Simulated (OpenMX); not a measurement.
# CdS (Greenockite) (P6_3mc) in OpenMX: further runs

Runs on CdS (Greenockite). Level: LDA. Tasks: band structure, single point, equation of state.

All numbers are computed with OpenMX 3.8.5; they aren't measurements. Logs are shortened: lines on timing, memory, paths and dates and some standing lists are left out, and cuts for length are marked.

**The experiment to reproduce.**

From “Isotope dependence of band-gap energy”, 2008, arxiv:0807.2152, for a bulk crystal of CdS: band gap 2.5809 ± 0.0002 eV.

The runs below are set against these values where they give the same quantity.

### Step 1. The structure

It takes space group P6_3mc (No. 186, hexagonal). The conventional cell has a = 4.150 Å, b = 4.150 Å, c = 6.737 Å, α = 90.00°, β = 90.00°, γ = 120.00°. Cd (site symmetry 3m) has 4 S at 2.53 to 2.54 Å as nearest neighbours. S (site symmetry 3m) is surrounded by 4 Cd at 2.53 to 2.54 Å.

### Step 2. Band structure, LDA

Input file CdS.dat:

```
System.CurrrentDirectory             ./
System.Name                          CdS
DATA.PATH                            ./DFT_DATA13
level.of.stdout                      1
level.of.fileout                     1
Species.Number                       2
<Definition.of.Atomic.Species
  Cd  Cd7.0-s3p2d2           Cd_CA13
  S   S7.0-s2p2d1f1          S_CA13
Definition.of.Atomic.Species>

Atoms.Number                         4
Atoms.SpeciesAndCoordinates.Unit     FRAC
<Atoms.SpeciesAndCoordinates
    1  Cd    0.6666666667    0.3333333333    0.5000000000   6.000  6.000
    2  Cd    0.3333333333    0.6666666667    0.0000000000   6.000  6.000
    3  S     0.6666666667    0.3333333333    0.8750000000   3.000  3.000
    4  S     0.3333333333    0.6666666667    0.3750000000   3.000  3.000
Atoms.SpeciesAndCoordinates>

Atoms.UnitVectors.Unit               Ang
<Atoms.UnitVectors
     4.1500000000    0.0000000000    0.0000000000
    -2.0750000000    3.5940054257    0.0000000000
     0.0000000000    0.0000000000    6.7370000000
Atoms.UnitVectors>

scf.XcType                           LDA
scf.SpinPolarization                 off
scf.ElectronicTemperature            580.226
scf.energycutoff                     500.0
scf.maxIter                          100
scf.EigenvalueSolver                 band
scf.Kgrid                            7 7 5
scf.Mixing.Type                      rmm-diisk
scf.Init.Mixing.Weight               0.05
scf.Min.Mixing.Weight                0.001
scf.Max.Mixing.Weight                0.3
scf.Mixing.History                   25
scf.Mixing.StartPulay                8
scf.criterion                        1.0e-8
scf.stress.tensor                    on
MD.Type                              nomd
Band.dispersion                      on
Band.Nkpath                          9
<Band.kpath
   17   0.000000  0.000000  0.000000    0.500000  0.000000  0.000000  G M
   10   0.500000  0.000000  0.000000    0.333333  0.333333  0.000000  M K
   20   0.333333  0.333333  0.000000    0.000000  0.000000  0.000000  K G
    9   0.000000  0.000000  0.000000    0.000000  0.000000  0.500000  G A
   17   0.000000  0.000000  0.500000    0.500000  0.000000  0.500000  A L
   10   0.500000  0.000000  0.500000    0.333333  0.333333  0.500000  L H
   20   0.333333  0.333333  0.500000    0.000000  0.000000  0.500000  H A
    9   0.500000  0.000000  0.500000    0.500000  0.000000  0.000000  L M
    9   0.333333  0.333333  0.000000    0.333333  0.333333  0.500000  K H
Band.kpath>
```

Potentials or basis: OpenMX 2013 LDA set, Cd7.0-s3p2d2, S7.0-s2p2d1f1, grid cutoff 500 Ry.

The run is started by

```console
$ openmx CdS.dat -nt 1 > CdS.std
```

CdS.out:

```text
Required cutoff energy (Ryd) for 3D-grids = 500.0000
      Used cutoff energy (Ryd) for 3D-grids = 492.9775, 492.9775, 493.2351
  Num. of grids of a-, b-, and c-axes = 48, 48, 90

  Num.Grid1.    48
  Num.Grid2.    48
  Num.Grid3.    90

  Cell_Volume =    678.093965930882 (Bohr^3)
  GridVol     =      0.003270129080 (Bohr^3)
  Cell vectors (bohr) of the grid cell (gtv)
    gtv_a =  0.163382559429,  0.000000000000,  0.000000000000
    gtv_b = -0.081691279715,  0.141493447001,  0.000000000000
    gtv_c =  0.000000000000,  0.000000000000,  0.141456488723
    |gtv_a| =  0.163382559429
    |gtv_b| =  0.163382559429
    |gtv_c| =  0.141456488723

***********************************************************

***********************************************************
                  SCF history at MD= 1
***********************************************************

   SCF=   1  NormRD=  1.000000000000  Uele= -14.993869358472
   SCF=   2  NormRD=  1.468434970513  Uele= -15.065366595371
   SCF=   3  NormRD=  1.426617407933  Uele= -15.081107473820
   SCF=   4  NormRD=  0.741059939207  Uele= -15.357218576474
   SCF=   5  NormRD=  0.433404348994  Uele= -15.492406952668
   SCF=   6  NormRD=  0.291914176334  Uele= -15.553834161085
   SCF=   7  NormRD=  0.208033792532  Uele= -15.583959369476
   SCF=   8  NormRD=  0.150261927884  Uele= -15.600052288463
   SCF=   9  NormRD=  0.011106897516  Uele= -15.624318166139
   SCF=  10  NormRD=  0.001602470704  Uele= -15.627810207335
   SCF=  11  NormRD=  0.000274181678  Uele= -15.627089409764
   SCF=  12  NormRD=  0.000023858616  Uele= -15.627255413111
   SCF=  13  NormRD=  0.000002948803  Uele= -15.627242445856
   SCF=  14  NormRD=  0.000000400520  Uele= -15.627242353498
   SCF=  15  NormRD=  0.000000048238  Uele= -15.627242449764
   SCF=  16  NormRD=  0.000000016303  Uele= -15.627242450753

***********************************************************
        Total energy (Hartree) at MD = 1
***********************************************************

  Uele.        -15.627242450753

  Ukin.         85.878312805587
  UH0.       -1208.274591766502
  UH1.           0.025252511385
  Una.         -71.313893812874
  Unl.          -2.991354839972
  Uxc0.        -17.739088998469
  Uxc1.        -17.739088998469
  Ucore.      1104.671563685945
  Uhub.          0.000000000000
  Ucs.           0.000000000000
  Uzs.           0.000000000000
  Uzo.           0.000000000000
  Uef.           0.000000000000
  UvdW           0.000000000000
  Utot.       -127.482889413369

  Note:
[... 19 lines left out ...]
  (see also PRB 72, 045121(2005) for the energy contributions)

  Chemical potential (Hartree)      -0.190311797487

***********************************************************
           Eigenvalues (Hartree) of SCF KS-eq.
***********************************************************

   Chemical Potential (Hatree) =  -0.19031179748708
   Number of States            =  36.00000000000001
   Eigenvalues
              Up-spin           Down-spin

   kloop=0
   k1=  -0.42857 k2=  -0.42857 k3=  -0.40000

    1   -0.64602357021938  -0.64602357021938
    2   -0.64481417607312  -0.64481417607312
    3   -0.48767848320529  -0.48767848320529
    4   -0.48604963708240  -0.48604963708240
    5   -0.48592947814474  -0.48592947814474
    6   -0.48345483396042  -0.48345483396042
[... 16 lines left out ...]
   23    0.03230365123902   0.03230365123902
   24    0.06184858390854   0.06184858390854
   [... 54 higher levels ...]

   kloop=1
   k1=  -0.42857 k2=  -0.42857 k3=  -0.20000

    1   -0.64722686947094  -0.64722686947094
    2   -0.64404677720640  -0.64404677720640
    3   -0.48853337461955  -0.48853337461955
    4   -0.48744324027877  -0.48744324027877
    5   -0.48326850462562  -0.48326850462562
    6   -0.48171848144055  -0.48171848144055
[... 16 lines left out ...]
   23    0.03236324303180   0.03236324303180
   24    0.07936933494475   0.07936933494475
   [... 54 higher levels ...]

   [... 120 further k-points ...]

   kloop=122
[... 40 lines left out ...]
   sum over m      2.223269275  2.223269275   4.446538550   0.000000000
  px          1   -0.009475833 -0.009475833  -0.018951666   0.000000000
  py          1   -0.009475964 -0.009475964  -0.018951927   0.000000000
  pz          1   -0.009930671 -0.009930671  -0.019861342   0.000000000
   sum over m     -0.028882468 -0.028882468  -0.057764935   0.000000000
   sum over m+mul  2.194386807  2.194386807   4.388773615   0.000000000
  d3z^2-r^2   0    0.011940294  0.011940294   0.023880587   0.000000000
  dx^2-y^2    0    0.010046439  0.010046439   0.020092877   0.000000000
  dxy         0    0.010046420  0.010046420   0.020092839   0.000000000
  dxz         0    0.008877984  0.008877984   0.017755969   0.000000000
  dyz         0    0.008878000  0.008878000   0.017756000   0.000000000
   sum over m      0.049789136  0.049789136   0.099578272   0.000000000
   sum over m+mul  0.049789136  0.049789136   0.099578272   0.000000000
  f5z^2-3r^2  0    0.000122361  0.000122361   0.000244723   0.000000000
  f5xz^2-xr^2 0   -0.000545870 -0.000545870  -0.001091740   0.000000000
  f5yz^2-yr^2 0   -0.000545881 -0.000545881  -0.001091761   0.000000000
  fzx^2-zy^2  0    0.001102658  0.001102658   0.002205317   0.000000000
  fxyz        0    0.001102650  0.001102650   0.002205300   0.000000000
  fx^3-3*xy^2 0   -0.001257792 -0.001257792  -0.002515584   0.000000000
  f3yx^2-y^3  0    0.001706799  0.001706799   0.003413597   0.000000000
   sum over m      0.001684925  0.001684925   0.003369851   0.000000000
   sum over m+mul  0.001684925  0.001684925   0.003369851   0.000000000

    4    S          Up spin      Down spin     Sum           Diff
            multiple
  s           0    0.907476497  0.907476497   1.814952994   0.000000000
   sum over m      0.907476497  0.907476497   1.814952994   0.000000000
  s           1   -0.005160093 -0.005160093  -0.010320186   0.000000000
   sum over m     -0.005160093 -0.005160093  -0.010320186   0.000000000
   sum over m+mul  0.902316404  0.902316404   1.804632809   0.000000000
  px          0    0.741529033  0.741529033   1.483058065   0.000000000
  py          0    0.741528665  0.741528665   1.483057331   0.000000000
  pz          0    0.740211577  0.740211577   1.480423154   0.000000000
   sum over m      2.223269275  2.223269275   4.446538550   0.000000000
  px          1   -0.009475833 -0.009475833  -0.018951666   0.000000000
  py          1   -0.009475964 -0.009475964  -0.018951928   0.000000000
  pz          1   -0.009930671 -0.009930671  -0.019861342   0.000000000
   sum over m     -0.028882468 -0.028882468  -0.057764935   0.000000000
   sum over m+mul  2.194386807  2.194386807   4.388773615   0.000000000
  d3z^2-r^2   0    0.011940294  0.011940294   0.023880587   0.000000000
  dx^2-y^2    0    0.010046439  0.010046439   0.020092877   0.000000000
  dxy         0    0.010046420  0.010046420   0.020092839   0.000000000
  dxz         0    0.008877984  0.008877984   0.017755969   0.000000000
  dyz         0    0.008878000  0.008878000   0.017756000   0.000000000
   sum over m      0.049789136  0.049789136   0.099578272   0.000000000
   sum over m+mul  0.049789136  0.049789136   0.099578272   0.000000000
  f5z^2-3r^2  0    0.000122361  0.000122361   0.000244723   0.000000000
  f5xz^2-xr^2 0   -0.000545870 -0.000545870  -0.001091740   0.000000000
  f5yz^2-yr^2 0   -0.000545881 -0.000545881  -0.001091761   0.000000000
  fzx^2-zy^2  0    0.001102658  0.001102658   0.002205317   0.000000000
  fxyz        0    0.001102650  0.001102650   0.002205300   0.000000000
  fx^3-3*xy^2 0   -0.001257792 -0.001257792  -0.002515584   0.000000000
  f3yx^2-y^3  0    0.001706799  0.001706799   0.003413597   0.000000000
   sum over m      0.001684925  0.001684925   0.003369851   0.000000000
   sum over m+mul  0.001684925  0.001684925   0.003369851   0.000000000

***********************************************************
       xyz-coordinates (Ang) and forces (Hartree/Bohr)
***********************************************************

<coordinates.forces
  4
    1    Cd     2.07500   1.19800   3.36850  -0.000000010493 -0.000037440326 -0.001504852890
    2    Cd    -0.00000   2.39600   0.00000   0.000000011222  0.000037440058 -0.001504852891
    3     S     2.07500   1.19800   5.89488  -0.000000003271 -0.000037439517  0.001501724937
    4     S    -0.00000   2.39600   2.52637   0.000000002541  0.000037439786  0.001501724937
coordinates.forces>

***********************************************************
       Fractional coordinates of the final structure
***********************************************************

     1     Cd     0.66666666670000   0.33333333330000   0.50000000000000
     2     Cd     0.33333333330000   0.66666666670000   0.00000000000000
     3      S     0.66666666670000   0.33333333330000   0.87500000000000
     4      S     0.33333333330000   0.66666666670000   0.37500000000000
```

Run time: 7.6 min. Hardware: 1 thread of Intel Xeon at 2.50GHz (Skylake/Cascade Lake), shared host; peak memory 1.3 GiB.

What came out:

```
Free energy             : -3468.9861 eV
Pressure                : -2.7 GPa
Largest force           : 0.077 eV/Å
Band gap on the k mesh  : 1.07 eV, direct
Band gap along the path : 1.07 eV, direct
Mulliken charges        : Cd +0.30; S -0.30 e
```

Forces on the atoms (eV/Å):
```
Cd   0.000 -0.002 -0.077
Cd   0.000  0.002 -0.077
S    0.000 -0.002  0.077
S    0.000  0.002  0.077
```

Levels at the corners of the path, in eV from the valence-band top:
| point | band 16 | band 17 | band 18 | band 19 | band 20 | band 21 |
| --- | --- | --- | --- | --- | --- | --- |
| Γ | -0.05 | 0.00 | 0.00 | 1.07 | 2.68 | 6.28 |
| M | -1.92 | -1.35 | -0.76 | 3.64 | 3.74 | 5.00 |
| K | -1.91 | -1.91 | -1.67 | 4.48 | 4.99 | 4.99 |
| Γ | -0.05 | 0.00 | 0.00 | 1.07 | 2.68 | 6.28 |
| A | -0.41 | -0.41 | -0.41 | 2.73 | 2.73 | 6.11 |
| L | -1.38 | -1.37 | -1.37 | 3.35 | 3.35 | 5.26 |
| H | -2.49 | -1.15 | -1.15 | 4.24 | 4.24 | 6.01 |
| A|L | -0.41 | -0.41 | -0.41 | 2.73 | 2.73 | 6.11 |
| M|K | -1.92 | -1.35 | -0.76 | 3.64 | 3.74 | 5.00 |
| H | -2.49 | -1.15 | -1.15 | 4.24 | 4.24 | 6.01 |

Caveat: Mulliken charges move with the basis; the basis of atomic orbitals isn't converged, which shifts pressures, moduli and gaps.

[end of part 1 of 2]
